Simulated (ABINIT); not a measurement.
# TiS2 (P-3m1) in ABINIT: equation of state

Aim: energy against volume of TiS2 in PBE, for its equilibrium volume and stiffness.

Program: ABINIT 10.8.3 (patched build). These are calculated values, not measurements. Logs are shortened: lines on timing, memory, paths and dates and some standing lists are left out, and cuts for length are marked. The log counts tension as positive stress, the text compression.

**1. The crystal as given**

Symmetry: P-3m1, No. 164, trigonal system. The conventional cell has a = 3.412 Å, b = 3.412 Å, c = 5.695 Å, α = 90.00°, β = 90.00°, γ = 120.00°. Ti (site symmetry -3m) has 6 S at 2.43 Å as nearest neighbours. Around S (site symmetry 3m) lie 3 Ti at 2.43 Å.

**2. Equation of state, PBE**

run.abi

```
# Datasets: one volume each
ndtset 7
getwfk -1
scalecart1 3*0.9795861087
scalecart2 3*0.9864848297
scalecart3 3*0.9932883884
scalecart4 3*1.0000000000
scalecart5 3*1.0066227096
scalecart6 3*1.0131594038
scalecart7 3*1.0196128224

# Pseudopotentials
pp_dirpath "./"
pseudos "Ti.GGA_PBE-JTH.xml, S.GGA_PBE-JTH.xml"

# Structure
acell 3*1.0
rprim
     6.4477455372     0.0000000000     0.0000000000
    -3.2238727686     5.5839114323     0.0000000000
     0.0000000000     0.0000000000    10.7619902797
ntypat 2
znucl 22 16
natom 3
typat 1 2 2
xred
     0.0000000000     0.0000000000     0.0000000000
     0.6666666667     0.3333333333     0.7500000000
     0.3333333333     0.6666666667     0.2500000000

# Plane-wave basis
ecut 544.227725 eV
pawecutdg 40.0

# k points
kptopt 1
ngkpt 9 9 5
nshiftk 1
shiftk 0.0 0.0 0.0

# Exchange and correlation
ixc 11

# Bands and occupations
nband 16
occopt 3
tsmear 0.00183747

# SCF cycle
nstep 100
tolvrs 1.0e-9

# Output
iomode 3
prtwf 1
prtden 0
prteig 0
prtebands 0
```

Potentials or basis: JTH PAW PBE v2.0.

Command:

```console
$ abinit run.abi > log 2>&1
```

run.abo:

```text
.Version 10.8.3 of ABINIT
 DATASET    1 : space group P-3 m 1 (#164); Bravais hP (primitive hexag.)
================================================================================
 Values of the parameters that define the memory need for DATASET  1.
     intxc =       0    ionmov =       0      iscf =      17    lmnmax =      18
     lnmax =       6     mgfft =      45  mpssoang =       3    mqgrid =    3002
     natom =       3  nloc_mem =       2    nspden =       1   nspinor =       1
    nsppol =       1      nsym =      12    n1xccc =       1    ntypat =       2
    occopt =       3   xclevel =       2
       mpw =        1575          nfft =       32805          nkpt =          50
 PAW method is used; the additional fine FFT grid is defined by:
   mgfftf=        64    nfftf =     82944
================================================================================
================================================================================
[... 71 lines left out ...]
 DATASET    7 : space group P-3 m 1 (#164); Bravais hP (primitive hexag.)
================================================================================
 Values of the parameters that define the memory need for DATASET  7.
     intxc =       0    ionmov =       0      iscf =      17    lmnmax =      18
     lnmax =       6     mgfft =      48  mpssoang =       3    mqgrid =    3125
     natom =       3  nloc_mem =       2    nspden =       1   nspinor =       1
    nsppol =       1      nsym =      12    n1xccc =       1    ntypat =       2
    occopt =       3   xclevel =       2
       mpw =        1786          nfft =       43200          nkpt =          50
 PAW method is used; the additional fine FFT grid is defined by:
   mgfftf=        64    nfftf =    102400
================================================================================
================================================================================

--------------------------------------------------------------------------------
------------- Echo of variables that govern the present computation ------------
--------------------------------------------------------------------------------
 -outvars: echo values of preprocessed input variables --------
            acell      1.0000000000E+00  1.0000000000E+00  1.0000000000E+00 Bohr
              amu      4.78800000E+01  3.20660000E+01
             ecut      2.00000000E+01 Hartree
           getwfk          -1
              ixc          11
           jdtset        1    2    3    4    5    6    7
         kptrlatt        9    0    0      0    9    0      0    0    5
          kptrlen1     5.27114809E+01
          kptrlen2     5.30827007E+01
          kptrlen3     5.34487999E+01
          kptrlen4     5.38099514E+01
          kptrlen5     5.41663191E+01
          kptrlen6     5.45180583E+01
          kptrlen7     5.48653164E+01
            natom           3
            nband          16
           ndtset           7
            ngfft1         27      27      45
[... 87 lines left out ...]
                       1.6029714818E-16  3.7715949184E+00  2.7259029139E+00
            xcart7     0.0000000000E+00  0.0000000000E+00  0.0000000000E+00
                       3.2871020127E+00  1.8978092318E+00  8.2297974628E+00
                       1.6414684661E-16  3.7956184637E+00  2.7432658209E+00
             xred      0.0000000000E+00  0.0000000000E+00  0.0000000000E+00
                       6.6666666667E-01  3.3333333333E-01  7.5000000000E-01
                       3.3333333333E-01  6.6666666667E-01  2.5000000000E-01
            znucl       22.00000   16.00000

================================================================================

 chkinp: Checking input parameters for consistency, jdtset=   1.

 chkinp: Checking input parameters for consistency, jdtset=   2.
[... 52 lines left out ...]
- pspini: atom type   2  psp file is ./S.GGA_PBE-JTH.xml
 Pseudopotential format is: paw10
 basis_size (lnmax)=  4 (lmn_size=  8), orbitals=   0   0   1   1
 Spheres core radius: rc_sph= 1.90380259
 Shapefunction is SIN type: shapef(r)=[sin(pi*r/rshp)/(pi*r/rshp)]**2
 Radius for shape functions =  1.40128485
 Compensation charge density is not taken into account in XC energy/potential

   7.67164499E+02                                ecore*ucvol(ha*bohr**3)
--------------------------------------------------------------------------------

[... 1432 lines left out ...]
-Cartesian components of stress tensor (GPa)         [Pressure= -4.6199E+00 GPa]
- sigma(1 1)=  4.93738384E+00  sigma(3 2)=  0.00000000E+00
- sigma(2 2)=  4.93738384E+00  sigma(3 1)=  0.00000000E+00
- sigma(3 3)=  3.98486305E+00  sigma(2 1)=  0.00000000E+00

== END DATASET(S) ==============================================================
================================================================================

 -outvars: echo values of variables after computation  --------
            acell      1.0000000000E+00  1.0000000000E+00  1.0000000000E+00 Bohr
           etotal1    -7.9436525102E+01
           etotal2    -7.9438135308E+01
           etotal3    -7.9439102593E+01
           etotal4    -7.9439503252E+01
           etotal5    -7.9439385491E+01
           etotal6    -7.9438803765E+01
           etotal7    -7.9437793282E+01
            fcart1    -2.8420870063E-29 -2.1331436076E-28 -0.0000000000E+00
                       5.6841740125E-29  3.2817593963E-28 -1.1953862004E-02
                      -2.8420870063E-29 -1.1486157887E-28  1.1953862004E-02
            fcart2    -2.8222116217E-29 -1.6294046395E-29 -0.0000000000E+00
                      -2.8222116217E-29 -1.6294046395E-29 -6.7877887781E-03
                       5.6444232435E-29  3.2588092791E-29  6.7877887781E-03
            fcart3    -2.8028807983E-29 -1.6182439834E-29 -0.0000000000E+00
                      -1.1211523193E-28 -2.5891903735E-28 -1.9984598940E-03
                       1.4014403992E-28  2.7510147718E-28  1.9984598940E-03
            fcart4    -0.0000000000E+00  6.4295318334E-29 -0.0000000000E+00
[... 52 lines left out ...]
           xangst3     0.0000000000E+00  0.0000000000E+00  0.0000000000E+00
                       1.6945499895E+00  9.7834889256E-01  4.2425830261E+00
                       7.8552846477E-17  1.9566977851E+00  1.4141943420E+00
           xangst4     0.0000000000E+00  0.0000000000E+00  0.0000000000E+00
                       1.7059999988E+00  9.8495955856E-01  4.2712499971E+00
                      -3.7647053503E-16  1.9699191171E+00  1.4237499990E+00
           xangst5     0.0000000000E+00  0.0000000000E+00  0.0000000000E+00
                       1.7172983414E+00  9.9148265968E-01  4.2995372454E+00
                      -2.9855469459E-16  1.9829653194E+00  1.4331790818E+00
           xangst6     0.0000000000E+00  0.0000000000E+00  0.0000000000E+00
                       1.7284499417E+00  9.9792103911E-01  4.3274571005E+00
                       8.4825597731E-17  1.9958420782E+00  1.4424857002E+00
           xangst7     0.0000000000E+00  0.0000000000E+00  0.0000000000E+00
                       1.7394594738E+00  1.0042773954E+00  4.3550212647E+00
                       8.6862770407E-17  2.0085547909E+00  1.4516737549E+00
             xred      0.0000000000E+00  0.0000000000E+00  0.0000000000E+00
                       6.6666666667E-01  3.3333333333E-01  7.5000000000E-01
                       3.3333333333E-01  6.6666666667E-01  2.5000000000E-01
 Calculation completed.
```

Run time: 5.8 min. Hardware: 1 thread of Arm Neoverse V1, shared host; peak memory 0.18 GiB.

What came out:

* Equilibrium volume: 19.24 Å³/atom
* Bulk modulus at fixed shape and positions: 96 GPa
* Pressure derivative of the bulk modulus: 4.1

Energy against volume, from the lowest point:
| volume (Å³/atom) | energy (meV/atom) |
| --- | --- |
| 17.991 | 27.01 |
| 18.374 | 12.41 |
| 18.756 | 3.63 |
| 19.139 | 0.00 |
| 19.522 | 1.07 |
| 19.905 | 6.34 |
| 20.287 | 15.51 |

Caveat: pressures at fixed basis lie under the slope of the energies; the cell was scaled at fixed shape and fractional positions, which overstates the stiffness of a crystal with free parameters, most of all of layers and chains.
